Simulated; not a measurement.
The cell is the one relaxed in the Materials Project (mp-9035), not relaxed further here; entries there can be hypothetical.

NaLuS2: DFT, r2SCAN, PAW with the program's default frozen-core files, scalar-relativistic.

Command: `dft run input.yaml --threads 1 --pin off --max-ram 4096MiB --backend cpu --events-out ev --progress --plain --runs-dir out` The run took about 73 s on 1 thread of a shared machine.

```yaml
crystal:
  lattice:
    - [1.9377305408, 1.1187492493, 6.59710885]
    - [-1.9377305408, 1.1187492493, 6.59710885]
    - [0.0, -2.2374984987, 6.59710885]
  atoms:
    - { symbol: Na, position: [0.0, 0.0, 0.0] }
    - { symbol: Lu, position: [0.5, 0.5, 0.5] }
    - { symbol: S, position: [0.75871619, 0.75871619, 0.75871619] }
    - { symbol: S, position: [0.24128381, 0.24128381, 0.24128381] }
kpoints:
  mp_grid: { grid: [8, 8, 8] }
  band_path:
    path:
      - [0.0, 0.0, 0.0]
      - [0.5, 0.5, 0.5]
      - [0.8141613539, 0.1858386461, 0.5]
      - [0.5, -0.1858386461, 0.1858386461]
      - [0.5, 0.0, 0.0]
      - [0.0, 0.0, 0.0]
      - [0.3429193231, -0.3429193231, 0.0]
      - [0.6570806769, 0.0, 0.3429193231]
      - [0.5, 0.0, 0.5]
    npoints: 8
scf:
  occupations: { method: fermi_dirac, width: 0.02 }
hamiltonian:
  xc: r2scan
  pseudopotentials: { kind: paw }
output:
  forces: true
  stress: true
  eigenvalues: true
  efg: { contact_densities: true }
  populations: true
  bader: true
  dos: { projected: true, de: 0.2, e_range: [-14, 8] }
  write_density: true
  write_potential: true
  elf: true
  volumetric_format: npy
```

Output:

```
basis.fft_grid_basis auto: the FFT boxes are laid along the combinations [[1, -1, 0], [0, 1, 0], [0, -1, 1]] of the cell's own vectors, 3.875, 6.966 and 3.875 Å long. The dense box has 30×54×30 points. Along the cell's own vectors, as sized, it would have 54×54×54, 3.24 times as many. Of the 12 symmetry operations that the crystal satisfies within crystal.symmetry.tolerance (time reversal apart; of a slab, those that keep its plane) the dense box along the cell's own vectors carries 12, and the one as laid loses 8 of those. basis.fft_grid_basis: typed keeps the cell's own vectors: state it where this run's energies or levels are differenced outside the engine with another run's, or held beside a run that keeps those vectors. Those combinations have planes normal to reciprocal vector 3, as the cell's own vectors have. Each planar average written beside output.write_density, output.write_potential has a row for each plane of the box: 30. The volumetric files lie along those combinations, not along the cell's own vectors: a cube or XSF file states them, and fields.json those of NumPy files.
Lu: projections on atomic orbitals take those of the free atom [Kr 4d10] 4f14 5s2 5p6 5d1 6s2, of charge +0.00 (hamiltonian.pseudopotentials.projection_atoms); the dataset's partial waves leave at most 5.1e-5 of an orbital's norm unspanned inside its sphere
Lu: output.efg is read without spin–orbit coupling, which moves field gradients at and beside such atoms by some per cent and up to a factor of two; PAW files take it under magnetization.noncollinear and magnetization.spin_orbit
Engine: dft
Pseudopotentials: kind: paw
Pseudopotential: Na, paw, valence charge 9, recommended cutoff 500 eV (meta_gga)
Pseudopotential: Lu, paw, valence charge 25, recommended cutoff 500 eV (meta_gga)
Pseudopotential: S, paw, valence charge 6, recommended cutoff 500 eV (meta_gga)
Functional definition: r2SCAN
  parameter k0 = 0.174
  parameter k1 = 0.065
  parameter a1 = 4.9479
  exchange = r2scan_x(k0 = k0, k1 = k1, a1 = a1)
  correlation = r2scan_c
Crystal: 4 atoms, lattice volume = 85.809 Å³
Basis set: ecut = 500 eV, 2161 PW (Γ), FFT grids on a1−a2, a2, −a2+a3, exchange–correlation on 120×216×120 points (64 copies of the dense FFT grid, shifted against one another)
Bands: 28, of which v1, the nominal top of the filled ones, is band 23 counted from 1 (22 counted from 0)
Symmetry: 12 space group operations
Space group: R-3m (ITA 166), of the structure as read, at distance tolerance 4.4e-5 Å
k-points: 65 of 512
Non-local potential: Na, projectors of the file, l = 0: 3, l = 1: 2, l = 2: 1
Non-local potential: Lu, projectors of the file, l = 0: 3, l = 1: 2, l = 2: 2, l = 3: 3
Non-local potential: S, projectors of the file, l = 0: 2, l = 1: 2, l = 2: 2
PAW form: soft (Blöchl's): semilocal exchange-correlation on the pseudo side does not see the compensation charge
PAW frozen core: Na, regenerated for the run's functional (the file was generated under x = pbe(κ = 0.804, μ = 0.2195149727645171), c = pbe(β = 0.06672455060314922))
PAW frozen core: Lu, regenerated for the run's functional (the file was generated under x = pbe(κ = 0.804, μ = 0.2195149727645171), c = pbe(β = 0.06672455060314922))
PAW frozen core: S, regenerated for the run's functional (the file was generated under x = pbe(κ = 0.804, μ = 0.2195149727645171), c = pbe(β = 0.06672455060314922))
PAW one-centre angular grid: Na, 302 points (default); XC on 339 of its mesh's 2595 points in the sphere
PAW one-centre angular grid: Lu, 974 points (default); XC on 160 Gauss nodes
PAW one-centre angular grid: S, 302 points (default); XC on 160 Gauss nodes
Initial density: superposition of atomic densities (neutral atoms: chi_scale 0, normalization atom), corrected by the library's trained network
Initial wavefunctions: pseudopotential atomic-orbital guess
Functional: x = r2scan, c = r2scan; τ floored in thin density (d = 2e-4 eV/Å³)
SCF iter   1: F=—  HF=-18052.376259 eV  |F-HF|=—  |Δ(HF+E_count)|=         —  Δρ=7.58e-3  dr2=2.79e-2  dr2_τ=2.83e-2  ethr=1.77e-3  ⟨swp⟩=6.0  Hψ=7490  notcnv=0
preconditioner: auto → Resta (q_TF=auto, 2.459 Å⁻¹)  ε∞=4.5  [insulator: Δε(μ)=2.653 eV  Ē_g=12.935 eV  σ=0.020 eV  W_gap=1.00  n_scr=28 (ndim 8)  ℏωp=24.1 eV  f_vac=0.035  D(μ)=0.00/eV (n_scr^D=0)  ε∞_Penn≈4.5]
SCF iter   2: F=—  HF=-18052.400938 eV  |F-HF|=—  |Δ(HF+E_count)|=   2.47e-2  Δρ=4.69e-3  dr2=1.41e-2  dr2_τ=3.13e-3  ethr=6.06e-5  ⟨swp⟩=3.0  Hψ=4704  notcnv=0  defer=65
SCF iter   3: F=—  HF=-18052.390610 eV  |F-HF|=—  |Δ(HF+E_count)|=   1.03e-2  Δρ=2.61e-3  dr2=3.89e-3  dr2_τ=2.55e-4  ethr=3.06e-5  ⟨swp⟩=3.1  Hψ=3731  notcnv=0  defer=65
SCF iter   4: F=—  HF=-18052.390602 eV  |F-HF|=—  |Δ(HF+E_count)|=   7.95e-6  Δρ=5.22e-4  dr2=1.34e-4  dr2_τ=2.05e-5  ethr=8.45e-6  ⟨swp⟩=3.0  Hψ=4094  notcnv=0  defer=65
SCF iter   5: F=—  HF=-18052.390639 eV  |F-HF|=—  |Δ(HF+E_count)|=   3.63e-5  Δρ=1.24e-4  dr2=8.34e-6  dr2_τ=8.44e-7  ethr=2.92e-7  ⟨swp⟩=2.3  Hψ=3179  notcnv=0  defer=65
SCF iter   6: F=—  HF=-18052.390646 eV  |F-HF|=—  |Δ(HF+E_count)|=   6.96e-6  Δρ=2.46e-5  dr2=3.66e-7  dr2_τ=2.86e-8  ethr=1.81e-8  ⟨swp⟩=2.0  Hψ=3143  notcnv=0  defer=65
SCF iter   7: F=-18052.390646 eV  HF=-18052.390646 eV  |F-HF|=2.71e-9  |Δ(HF+E_count)|=   1.09e-7  Δρ=3.27e-6  dr2=1.28e-8  dr2_τ=2.14e-9  ethr=2.17e-10  ⟨swp⟩=13.9  Hψ=16068  notcnv=0
SCF 1 converged in 7 iterations: F = -18052.390646 eV  dr2 = 1.28e-8
  greatest PAW one-centre occupation: 1.000 electrons in one spin orbital (limit 2), on the Na atom at site 0 (counted from 0), in its partial waves of l = 0
NSCF: frozen V_eff on 65 k-points
SCF converged after 7 iterations
Free energy (F): -18052.390646 eV
Harris-Foulkes:  -18052.390646 eV  (|F-HF|=2.71e-9)
Internal energy: -18052.390646 eV  (E = F + TS)
E sigma→0 (E₀):  -18052.390646 eV
Fermi energy:    8.376876 eV
--- Per-component energies (eV) ---
  E_band       = -312.871139
  E_kinetic    = 756.477020
  E_local      = -9675.261527  (includes V_loc(G=0)·N_el)
  E_nonlocal   = 741.777745
  E_hartree    = 4037.060283
  E_xc         = -438.036818
  E_vxc        = -540.457653  (∫ρ·V_xc dr)
  E_paw        = -8869.864839  (= ΣΔE_a)
  E_vpaw       = 300.826267  (= ΣTr[D̂ρ^β])
  E_aug_tail   = 0.000014  (compensation charges beyond the density's cutoff)
  E_vtau       = 29.646052  (kinetic-family band-sum trace: ∫τ·v_τ [+ j·A + Jᵃ·Aᵃ] dr)
  E_ewald      = -4604.974248
  E_core_change = 0.431722  (= ΣΔE_core)
  E_smearing   = -0.000000  (= −TS)
  E_closure    = -0.000000  (closes the sum)
  Σ components = -18052.390646   (vs F -18052.390646, Δ=0.00e0)
--- Forces (eV/Å), atoms counted from 1 ---
  atom   1  Na     0.00000000     0.00000000    -0.00000000
  atom   2  Lu     0.00000000     0.00000000    -0.00000000
  atom   3  S     -0.00000000     0.00000000    -0.07646107
  atom   4  S      0.00000000    -0.00000000     0.07646107
  max |Σ_I F_I| component: 1.39e-17 eV/Å
--- Stress (GPa, compression-positive) ---
        0.581282       0.000000      -0.000000
        0.000000       0.581282       0.000000
       -0.000000       0.000000       0.508869
  P = ⅓ Tr σ = 0.5571 GPa (5.571 kbar)
--- PAW observables at the nuclei: V_zz in 10²¹ V/m², potentials from the cell's mean, atoms counted from 1 ---
  atom   1  Na V_zz =    -0.209363   η = 0.0000   by run symmetry: allowed
            electrostatic potential = -981.133277 V   contact ρ = 5892.675676 e/Å³
  atom   2  Lu V_zz =    +2.603359   η = 0.0000   by run symmetry: allowed
            electrostatic potential = -13864.445977 V   contact ρ = 6961536.987558 e/Å³
  atom   3  S  V_zz =    -0.086359   η = 0.0000   by run symmetry: allowed
            electrostatic potential = -1634.366365 V   contact ρ = 19734.472672 e/Å³
  atom   4  S  V_zz =    -0.086359   η = 0.0000   by run symmetry: allowed
            electrostatic potential = -1634.366365 V   contact ρ = 19734.472672 e/Å³
--- Band table (eV; the first three rows and the last of 65) ---
  k-point 0: bands = ["-49.4407", "-45.7323", "-19.5404", "-19.4254", "-19.4254", "-16.1505", "-16.1451", "-16.1451", "-5.4877", "-4.3741", "3.2085", "3.3773", "3.3773", "3.3858", "3.4430", "3.4618", "3.4618", "3.4897", "5.2409", "5.2409", "6.8283", "7.0419", "7.0419", "11.2036", "11.2036", "11.5455", "11.7536", "13.0555"]
  k-point 1: bands = ["-49.4400", "-45.7322", "-19.5351", "-19.4494", "-19.4305", "-16.1498", "-16.1483", "-16.1458", "-5.3542", "-4.3866", "3.3316", "3.3735", "3.3835", "3.3970", "3.4447", "3.4607", "3.4794", "3.5251", "4.9682", "5.2862", "6.3104", "6.8249", "6.8630", "11.0349", "11.5729", "11.7296", "12.4140", "12.9666"]
  k-point 2: bands = ["-49.4385", "-45.7320", "-19.5230", "-19.5057", "-19.4429", "-16.1562", "-16.1479", "-16.1476", "-5.0201", "-4.4069", "3.3588", "3.3976", "3.3979", "3.4166", "3.4494", "3.4590", "3.4598", "3.9054", "4.5945", "5.0606", "5.3582", "6.4351", "6.5737", "10.6284", "12.2441", "12.3429", "13.0326", "13.8036"]
  k-point 64: bands = ["-49.4407", "-45.7323", "-19.5403", "-19.4254", "-19.4254", "-16.1512", "-16.1451", "-16.1451", "-5.3460", "-4.5732", "3.3281", "3.3760", "3.3760", "3.4417", "3.4617", "3.4617", "3.4897", "4.0618", "5.2937", "5.2937", "5.5000", "6.9367", "6.9367", "11.2508", "11.2508", "11.3212", "13.3312", "13.8160"]
--- Löwdin populations: 4 sites ---
  site symbol       q [e]
     0     Na      8.3031
     1     Lu     24.3641
     2      S      6.6144
     3      S      6.6144
  spilling = 0.002260 (of n_electrons = 46.000000)
--- Bader charges: 4 sites ---
  site symbol  charge [e]  shift [e]
     0     Na      0.8657     0.0002
     1     Lu      1.9908     0.0003
     2      S     -1.4283     0.0003
     3      S     -1.4283     0.0003
  estimated error of the sums over rays = 4.4e-4 e
```

populations.tsv:

```
# site	symbol	l	j	q
# orbitals = lowdin
# n_electrons = 46.000000
# spilling = 0.002260
# projection_atom_Lu: [Kr 4d10] 4f14 5s2 5p6 5d1 6s2
0	Na	0_2S	-	1.990440
0	Na	0_3S	-	0.314529
0	Na	1_2P	-	5.998144
1	Lu	0_5S	-	1.987693
1	Lu	0_6S	-	0.464223
1	Lu	1_5P	-	5.993779
1	Lu	2_5D	-	1.924771
1	Lu	3_4F	-	13.993646
2	S	0_3S	-	1.667205
2	S	1_3P	-	4.947201
3	S	0_3S	-	1.667205
3	S	1_3P	-	4.947201
```

bader_charges.tsv:

```
# site	symbol	x_ang	y_ang	z_ang	partial_charge_e	electrons	volume_ang3	relative_density_drop	shared_charge_e	partial_wave_shift_e
# quadrature_error_electrons = 4.4e-4
0	Na	0.0000	0.0000	0.0000	0.86571	10.13429	9.15	-	0.86571	0.00024
1	Lu	0.0000	0.0000	9.8957	1.99083	69.00917	13.56	-	1.99083	0.00026
2	S	0.0000	0.0000	15.0160	-1.42828	17.42828	31.55	-	-1.42828	0.00025
3	S	0.0000	0.0000	4.7753	-1.42826	17.42826	31.55	-	-1.42826	0.00025
```
